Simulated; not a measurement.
FePbO3:

```
Pb Fe O
1.0
     3.94754    0.00000    0.00000
     0.00000    3.94754    0.00000
     0.00000    0.00000    3.94754
Pb Fe O
1 1 3
Direct
  0.00000 0.00000 0.00000
  0.50000 0.50000 0.50000
  0.00000 0.50000 0.50000
  0.50000 0.00000 0.50000
  0.50000 0.50000 0.00000
```

Measurements of this composition are mostly on another form, of space group No. 63.

| Property | Result |
| --- | --- |
| Program | unnamed code |
| Task | relaxation of cell and atoms |
| Functional | PBEsol |
| Potentials or basis | built-in PAW |
| Cutoff | 420 eV (not typed: the program's choice for these potentials) |
| k mesh | 5 × 5 × 5 |
| Occupations | fermi-dirac, width 0.05 eV |
| Spin | collinear spin, ferromagnetic start |
| Starting moments | [0.0, 3.0, 0.0, 0.0, 0.0] μB |

At the start: volume 12.30 Å³/atom.

Q: Where does the relaxation end?

A: It ends after 7 steps and the volume is 11.05 Å³/atom (-10.2 %); space group Pm-3m (No. 221, to 0.05 Å); moment 3.06 μB per cell.

Step by step:
```csv
step,energy change (eV),largest force (eV/Å),volume (Å³)
1,0.0000,0.0000,61.51
2,-0.2525,0.0000,57.21
3,-0.2899,0.0000,54.71
4,-0.2917,0.0000,55.39
5,-0.2759,0.0000,55.39
6,-0.2767,0.0000,55.25
7,-0.2755,0.0000,55.25
```

Final structure:
```xyz
5
Lattice="3.8087 0.0000 0.0000 0.0000 3.8087 0.0000 0.0000 0.0000 3.8087" Properties=species:S:1:pos:R:3 pbc="T T T"
Pb    0.0000    0.0000    0.0000
Fe    1.9043    1.9043    1.9043
O     0.0000    1.9043    1.9043
O     1.9043    0.0000    1.9043
O     1.9043    1.9043    0.0000
```

Caveat: the plane-wave basis is chosen anew once the cell has moved, so the energies of steps on either side of that aren't comparable; the pressure holds a Pulay correction of +0.8 GPa for the finite cutoff; a cell with one magnetic atom can't hold antiferromagnetic order, which such compounds often take; the PAW data sets come from PBE, with cores solved anew for the run's functional, which leaves a small shift of forces and pressure.

Timing: the PBEsol cell relaxation behind this (5 atoms in its input) needed 14 s on 2 threads of Arm Neoverse V1, with a peak memory of 0.35 GiB. Launch command: `dft run input.yaml --threads 2 --pin off --max-ram 5632MiB --backend cpu --events-out ev --progress --plain --runs-dir out`. The host was shared, and the program was a development build.
